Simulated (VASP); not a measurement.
A run of VASP 6.6.1:

The input INCAR:

```
PREC = Accurate
ENCUT = 500
EDIFF = 1E-7
ISMEAR = 0
SIGMA = 0.1
LREAL = False
LASPH = True
NELM = 80
ALGO = Normal
ISIF = 2
LWAVE = False
LCHARG = False
GGA = PE
NBANDS = 15
```

KPOINTS

```
Automatic mesh
0
Gamma
  6 6 6
```

The input POSCAR:

```
CsBr
1.0
    0.0000000000      3.6610350593      3.6610350593
    3.6610350593      0.0000000000      3.6610350593
    3.6610350593      3.6610350593      0.0000000000
Cs Br
1 1
Cartesian
    0.0000000000      0.0000000000      0.0000000000
    3.6610350593      3.6610350593      3.6610350593
```

Potentials or basis: VASP PAW PBE potentials, release 64 (Cs_sv, Br).

The run is started by

```console
$ cat potpaw_PBE.64/Cs_sv/POTCAR potpaw_PBE.64/Br/POTCAR > POTCAR
$ mpirun -np 1 vasp_std > vasp.out
```

Hardware: 1 thread of Intel(R) Xeon(R) Platinum 8175M CPU @ 2.50GHz (Skylake/Cascade Lake), on a shared host.

Q: Estimate the wall time of this run.

A: Run time: 41 s on 1 thread of Intel(R) Xeon(R) Platinum 8175M CPU @ 2.50GHz (Skylake/Cascade Lake) (shared host), peak memory 0.24 GiB. Counts: scf iterations 15, k points 16.
